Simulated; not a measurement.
Runs of the program on LuH2. Symmetry: Fm-3m, No. 225, cubic system. The conventional cell has a = 5.033 Å, b = 5.033 Å, c = 5.033 Å, α = 90.00°, β = 90.00°, γ = 90.00°. Lu (site symmetry m-3m) is surrounded by 8 H at 2.18 Å. H (site symmetry -43m) is surrounded by 4 Lu at 2.18 Å.

```csv
task,level,spin,cell,k mesh,points for each segment of the path,gap on the mesh (eV),pressure (GPa)
band structure,PBE,"SOC, no magnetisation",as given,7 × 7 × 7,14,none,(a)
band structure,PBEsol,off,as given,9 × 9 × 9,14,none,-4.0
relaxation of cell and atoms,PBEsol,off,relaxed,9 × 9 × 9,-,-,0.0
band structure,LDA,"SOC, no magnetisation",as given,7 × 7 × 7,14,none,-7.2
band structure,PBEsol,"SOC, no magnetisation",as given,7 × 7 × 7,14,none,-4.5
```

Alike in all rows: potentials or basis built-in PAW; cutoff (eV) 420; smearing fermi-dirac 0.05 eV.

Estimate the missing entries.

(a) -1.1.

Caveats: the PAW data sets come from PBE, with cores solved anew for the run's functional, which leaves a small shift of forces and pressure (some runs); spin-orbit coupling is left out, which moves the levels of the heavy elements (some runs); the plane-wave basis is chosen anew once the cell has moved, so the energies of steps on either side of that aren't comparable (some runs).

A k mesh can miss the band edges, and rows without SOC leave out spin-orbit coupling on Lu.

A gap of «none» marks a metal or a gap under the smearing width.

Wall time of the runs with 3 atoms in the input: PBEsol band structure, 1.5 s; PBEsol cell relaxation, 2.8 s; PBE band structure with spin-orbit coupling, 10 s; LDA band structure with spin-orbit coupling, 10 s; PBEsol band structure with spin-orbit coupling, 11 s. They ran on 2 threads of Intel Xeon Platinum 8488C (Sapphire Rapids). Each time covers all that its run computed. The hosts were shared, so the times are rough. The program was a development build.
